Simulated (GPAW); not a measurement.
# HfPbO3 (Pm-3m) in GPAW: a series of runs, part 2 of 2

GPAW 26.7.0.

**4. Relaxation of cell and atoms, PBEsol, target pressure 5 GPa, at which the enthalpy is minimised**

Contents of run.py:

```python
from ase import Atoms
from ase.filters import FrechetCellFilter
from ase.io import write
from ase.optimize import BFGS
from ase.units import GPa
from gpaw import GPAW, PW, setup_paths

setup_paths.insert(0, '.')

atoms = Atoms(['Pb', 'Hf', 'O', 'O', 'O'],
              cell=[[4.155481, 0.0, 0.0],
                    [0.0, 4.155481, 0.0],
                    [0.0, 0.0, 4.155481]],
              scaled_positions=[[0.0, 0.0, 0.0],
                                [0.5, 0.5, 0.5],
                                [0.5, 0.5, 0.0],
                                [0.5, 0.0, 0.5],
                                [0.0, 0.5, 0.5]],
              pbc=True)

calc = GPAW(mode=PW(800),
            xc='PBEsol',
            kpts={'size': (6, 6, 6), 'gamma': True},
            occupations={'name': 'fermi-dirac', 'width': 0.05},
            nbands=38,
            convergence={'density': 1e-05, 'forces': 0.0001},
            maxiter=150,
            txt='gpaw.txt')
atoms.calc = calc
opt = BFGS(FrechetCellFilter(atoms, scalar_pressure=5 * GPa), trajectory='relax.traj', logfile='-')
done = opt.run(fmax=0.02, steps=60)
calc.write('gs.gpw')
write('result.traj', atoms)
print('Converged:', done)
print('Cell:', atoms.cell.cellpar().round(4))
print('Volume:', round(atoms.get_volume(), 4))
print(atoms.get_scaled_positions().round(5))
```

Potentials or basis: PAW data sets generated in the run's folder for this functional, pw.

Started as:

```bash
> gpaw-setup -f PBEsol Hf O Pb
> OMP_NUM_THREADS=1 python run.py
```

gpaw.txt:

```text
__  _  _
 | _ |_)|_||  |
 |__||  | ||/\| - 26.7.0

Input parameters:
  mode=PW(ecut=800.0),
  convergence={'density': 1e-05, 'forces': 0.0001},
  kpts=MonkhorstPack(size=(6, 6, 6), gamma=True),
  maxiter=150,
  nbands=38,
  occupations=Occupations(name='fermi-dirac', width=0.05),
  xc=XC(name='PBEsol')

Diagonalizing LCAO Hamiltonian
Converting LCAO to pw mode
    .---------.
   /|         |
  / |         |
 *  |         |
 |O |  Hf     |
 |  .---------.
 | /  O      /
 |/    O    /
 Pb--------*

Atoms  # Å, Bohr magnetons
|   | symbol |        x |        y |        z |    initial magnetic moments |
|---|--------|----------|----------|----------|-----------------------------|
| 0 |     Pb | 0.000000 | 0.000000 | 0.000000 | ( 0.0000,  0.0000,  0.0000) |
| 1 |     Hf | 2.077740 | 2.077740 | 2.077740 | ( 0.0000,  0.0000,  0.0000) |
| 2 |      O | 2.077740 | 2.077740 | 0.000000 | ( 0.0000,  0.0000,  0.0000) |
| 3 |      O | 2.077740 | 0.000000 | 2.077740 | ( 0.0000,  0.0000,  0.0000) |
| 4 |      O | 0.000000 | 2.077740 | 2.077740 | ( 0.0000,  0.0000,  0.0000) |

Unit cell  # Å
| periodic |        x |        y |        z |  lengths |    angles |
|----------|----------|----------|----------|----------|-----------|
|      yes | 4.155481 | 0.000000 | 0.000000 | 4.155481 | 90.000000 |
|      yes | 0.000000 | 4.155481 | 0.000000 | 4.155481 | 90.000000 |
|      yes | 0.000000 | 0.000000 | 4.155481 | 4.155481 | 90.000000 |

Number of symmetries: 48
Symmetry operations  # r_c * U_cc + t_c -> r_c
|    | kind |            matrix            |
|----|------|------------------------------|
|  0 |  E   |  1, 0, 0,  0, 1, 0,  0, 0, 1 |
|  1 |  σ   |  1, 0, 0,  0, 1, 0,  0, 0,-1 |
|  2 |  σ   |  1, 0, 0,  0, 0, 1,  0, 1, 0 |
|  3 |  C4  |  1, 0, 0,  0, 0, 1,  0,-1, 0 |
|  4 |  C4  |  1, 0, 0,  0, 0,-1,  0, 1, 0 |
|  5 |  σ   |  1, 0, 0,  0, 0,-1,  0,-1, 0 |
|  6 |  σ   |  1, 0, 0,  0,-1, 0,  0, 0, 1 |
|  7 |  C2  |  1, 0, 0,  0,-1, 0,  0, 0,-1 |
|  8 |  σ   |  0, 1, 0,  1, 0, 0,  0, 0, 1 |
[... 198 lines left out ...]
SCF iterations
|iter     | |      energy | eigst |  dens |force |
|---------|-|-------------|-------|-------|------|
[... 413 lines left out ...]
Symmetry operations  # r_c * U_cc + t_c -> r_c
|    | kind |            matrix            |
|----|------|------------------------------|
|  0 |  E   |  1, 0, 0,  0, 1, 0,  0, 0, 1 |
|  1 |  σ   |  1, 0, 0,  0, 1, 0,  0, 0,-1 |
|  2 |  σ   |  1, 0, 0,  0, 0, 1,  0, 1, 0 |
|  3 |  C4  |  1, 0, 0,  0, 0, 1,  0,-1, 0 |
|  4 |  C4  |  1, 0, 0,  0, 0,-1,  0, 1, 0 |
|  5 |  σ   |  1, 0, 0,  0, 0,-1,  0,-1, 0 |
|  6 |  σ   |  1, 0, 0,  0,-1, 0,  0, 0, 1 |
|  7 |  C2  |  1, 0, 0,  0,-1, 0,  0, 0,-1 |
|  8 |  σ   |  0, 1, 0,  1, 0, 0,  0, 0, 1 |
[... 254 lines left out ...]
Gap: 2.354 eV
Transition (v -> c):
  (s=0, k=10, n=21, [0.50, 0.00, 0.00]) -> (s=0, k=10, n=22, [0.50, 0.00, 0.00])
No difference between direct/indirect transitions

Stress tensor  # eV/Ang^3
|         x |         y |         z |
|-----------|-----------|-----------|
| -0.034566 | -0.000000 |  0.000000 |
| -0.000000 | -0.034566 |  0.000000 |
|  0.000000 |  0.000000 | -0.034566 |

Forces  # eV/Ang
|        x |        y |       z |
|----------|----------|---------|
| -0.00000 | -0.00000 | 0.00000 |  # Pb   0
| -0.00000 | -0.00000 | 0.00000 |  # Hf   1
|  0.00000 | -0.00000 | 0.00000 |  # O    2
|  0.00000 |  0.00000 | 0.00000 |  # O    3
| -0.00000 |  0.00000 | 0.00000 |  # O    4

Interpolating wave functions to new cell

         O    Hf
            O
              O
       Pb

Atoms  # Å, Bohr magnetons
|   | symbol |         x |         y |         z |    initial magnetic moments |
|---|--------|-----------|-----------|-----------|-----------------------------|
| 0 |     Pb |  0.000000 | -0.000000 |  0.000000 | ( 0.0000,  0.0000,  0.0000) |
| 1 |     Hf |  2.043538 |  2.043538 |  2.043538 | ( 0.0000,  0.0000,  0.0000) |
| 2 |      O |  2.043538 |  2.043538 | -0.000000 | ( 0.0000,  0.0000,  0.0000) |
| 3 |      O |  2.043538 | -0.000000 |  2.043538 | ( 0.0000,  0.0000,  0.0000) |
| 4 |      O | -0.000000 |  2.043538 |  2.043538 | ( 0.0000,  0.0000,  0.0000) |

Unit cell  # Å
| periodic |         x |         y |         z |  lengths |    angles |
|----------|-----------|-----------|-----------|----------|-----------|
|      yes |  4.087075 | -0.000000 | -0.000000 | 4.087075 | 90.000000 |
|      yes | -0.000000 |  4.087075 | -0.000000 | 4.087075 | 90.000000 |
|      yes |  0.000000 |  0.000000 |  4.087075 | 4.087075 | 90.000000 |

Number of symmetries: 48
Symmetry operations  # r_c * U_cc + t_c -> r_c
|    | kind |            matrix            |
|----|------|------------------------------|
|  0 |  E   |  1, 0, 0,  0, 1, 0,  0, 0, 1 |
|  1 |  σ   |  1, 0, 0,  0, 1, 0,  0, 0,-1 |
|  2 |  σ   |  1, 0, 0,  0, 0, 1,  0, 1, 0 |
|  3 |  C4  |  1, 0, 0,  0, 0, 1,  0,-1, 0 |
|  4 |  C4  |  1, 0, 0,  0, 0,-1,  0, 1, 0 |
|  5 |  σ   |  1, 0, 0,  0, 0,-1,  0,-1, 0 |
|  6 |  σ   |  1, 0, 0,  0,-1, 0,  0, 0, 1 |
|  7 |  C2  |  1, 0, 0,  0,-1, 0,  0, 0,-1 |
|  8 |  σ   |  0, 1, 0,  1, 0, 0,  0, 0, 1 |
[... 252 lines left out ...]
Gap: 2.354 eV
Transition (v -> c):
  (s=0, k=10, n=21, [0.50, 0.00, 0.00]) -> (s=0, k=10, n=22, [0.50, 0.00, 0.00])
No difference between direct/indirect transitions

Stress tensor  # eV/Ang^3
|         x |         y |         z |
|-----------|-----------|-----------|
| -0.031048 | -0.000000 |  0.000000 |
| -0.000000 | -0.031048 |  0.000000 |
|  0.000000 |  0.000000 | -0.031048 |

Forces  # eV/Ang
|       x |        y |        z |
|---------|----------|----------|
| 0.00000 |  0.00000 |  0.00000 |  # Pb   0
| 0.00000 | -0.00000 |  0.00000 |  # Hf   1
| 0.00000 |  0.00000 | -0.00000 |  # O    2
| 0.00000 |  0.00000 | -0.00000 |  # O    3
| 0.00000 | -0.00000 |  0.00000 |  # O    4

# Writing to gs.gpw (mode='')
```

What came out:

```yaml
Free_energy: -41.1822 eV
Relaxed_volume: 13.65 Å³/atom
Relaxed_cell: a = 4.087 Å, b = 4.087 Å, c = 4.087 Å, α = 90.00°, β = 90.00°, γ = 90.00°
Space_group_after_relaxing_to_0.05_Å: Pm-3m (No. 221)
Energy_change_on_relaxing_the_enthalpy_is_what_falls: +1.6 meV/atom
Ionic_steps: 4
Pressure_after_relaxing: 5.0 GPa
Band_gap_on_the_k_mesh: 2.35 eV, direct
```

Step by step:
```csv
step,energy change (eV),largest force (eV/Å),pressure (GPa),volume (Å³)
1,0.0000,0.0000,-4.04,71.76
2,-0.0104,0.0000,-2.90,71.26
3,0.0145,0.0000,5.54,68.08
4,0.0080,0.0000,4.97,68.27
```

Final structure:
```xyz
5
Lattice="4.0871 0.0000 0.0000 0.0000 4.0871 0.0000 0.0000 0.0000 4.0871" Properties=species:S:1:pos:R:3 pbc="T T T"
Pb    0.0000    0.0000    0.0000
Hf    2.0435    2.0435    2.0435
O     2.0435    2.0435    0.0000
O     2.0435    0.0000    2.0435
O     0.0000    2.0435    2.0435
```

Levels at points of the mesh, in eV from the valence-band top:
| k point | band 18 | band 19 | band 20 | band 21 | band 22 | band 23 | band 24 | band 25 | band 26 | band 27 |
| --- | --- | --- | --- | --- | --- | --- | --- | --- | --- | --- |
| (0.00, 0.00, 0.00) | -1.17 | -1.17 | -0.49 | -0.49 | -0.49 | 4.13 | 4.13 | 4.13 | 6.68 | 6.68 |
| (0.50, 0.00, 0.00) | -1.85 | -1.42 | -0.54 | -0.54 | 0.00 | 2.35 | 4.18 | 5.30 | 5.30 | 7.39 |
| (0.50, 0.50, 0.00) | -2.29 | -2.29 | -1.55 | -1.02 | -0.10 | 4.37 | 4.54 | 4.54 | 6.63 | 6.63 |
| (0.50, 0.50, 0.50) | -4.10 | -4.10 | -0.13 | -0.13 | -0.13 | 5.88 | 5.88 | 5.88 | 8.22 | 8.22 |

Caveat: the real-space grid changes only in steps as the cell moves; spin-orbit coupling is left out, which as a rule narrows the gap of such compounds by several tenths of an eV. A k mesh can miss the band edges.

**5. Relaxation of cell and atoms, PBEsol, target pressure 10 GPa, at which the enthalpy is minimised**

run.py: that of step 4 with these lines changed.

```diff
@@ -29,3 +29,3 @@
 atoms.calc = calc
-opt = BFGS(FrechetCellFilter(atoms, scalar_pressure=5 * GPa), trajectory='relax.traj', logfile='-')
+opt = BFGS(FrechetCellFilter(atoms, scalar_pressure=10 * GPa), trajectory='relax.traj', logfile='-')
 done = opt.run(fmax=0.02, steps=60)
```

Started as:

```bash
> gpaw-setup -f PBEsol Hf O Pb
> OMP_NUM_THREADS=1 python run.py
```

The run converged. Its results:

```yaml
Free_energy: -41.1083 eV
Relaxed_volume: 13.34 Å³/atom
Relaxed_cell: a = 4.055 Å, b = 4.055 Å, c = 4.055 Å, α = 90.00°, β = 90.00°, γ = 90.00°
Space_group_after_relaxing_to_0.05_Å: Pm-3m (No. 221)
Energy_change_on_relaxing_the_enthalpy_is_what_falls: +16.4 meV/atom
Ionic_steps: 4
Pressure_after_relaxing: 9.9 GPa
Band_gap_on_the_k_mesh: 2.36 eV, direct
```

The path:
| step | energy change (eV) | largest force (eV/Å) | pressure (GPa) | volume (Å³) |
| --- | --- | --- | --- | --- |
| 1 | 0.0000 | 0.0000 | -4.04 | 71.76 |
| 2 | -0.0145 | 0.0000 | -2.26 | 70.99 |
| 3 | 0.1086 | 0.0000 | 11.26 | 66.30 |
| 4 | 0.0819 | 0.0000 | 9.91 | 66.70 |

Final structure:
```
CELL_PARAMETERS angstrom
4.05543 0.00000 0.00000
0.00000 4.05543 0.00000
0.00000 0.00000 4.05543
ATOMIC_POSITIONS crystal
Pb 0.00000 0.00000 0.00000
Hf 0.50000 0.50000 0.50000
O 0.50000 0.50000 0.00000
O 0.50000 0.00000 0.50000
O 0.00000 0.50000 0.50000
```

Levels at points of the mesh, in eV from the valence-band top:
```tsv
k point	band 20	band 21	band 22	band 23	band 24	band 25
(0.00, 0.00, 0.00)	-0.52	-0.52	-0.52	4.12	4.12	4.12
(0.50, 0.00, 0.00)	-0.58	-0.58	0.00	2.36	4.17	5.35
(0.50, 0.50, 0.00)	-1.56	-1.03	-0.17	4.39	4.59	4.59
(0.50, 0.50, 0.50)	-0.21	-0.21	-0.21	5.96	5.96	5.96
```

Caveat: the real-space grid changes only in steps as the cell moves; spin-orbit coupling is left out, which as a rule narrows the gap of such compounds by several tenths of an eV.

**6. Summary**

```csv
cell,target pressure,gap on the mesh (eV),pressure (GPa)
relaxed,-,2.35,0.1
relaxed to 2 GPa,2 GPa,2.35,2.0
relaxed to 5 GPa,5 GPa,2.35,5.0
relaxed to 10 GPa,10 GPa,2.36,9.9
```

Alike in all rows: task relaxation of cell and atoms; level PBEsol; potentials or basis PAW data sets generated in the run's folder for this functional, pw; no spin polarisation; k mesh 6 × 6 × 6; cutoff (eV) 800; smearing fermi-dirac 0.05 eV.

Caveats: the real-space grid changes only in steps as the cell moves; spin-orbit coupling is left out, which as a rule narrows the gap of such compounds by several tenths of an eV.

Absolute energies hang on the potentials; compare differences alone.
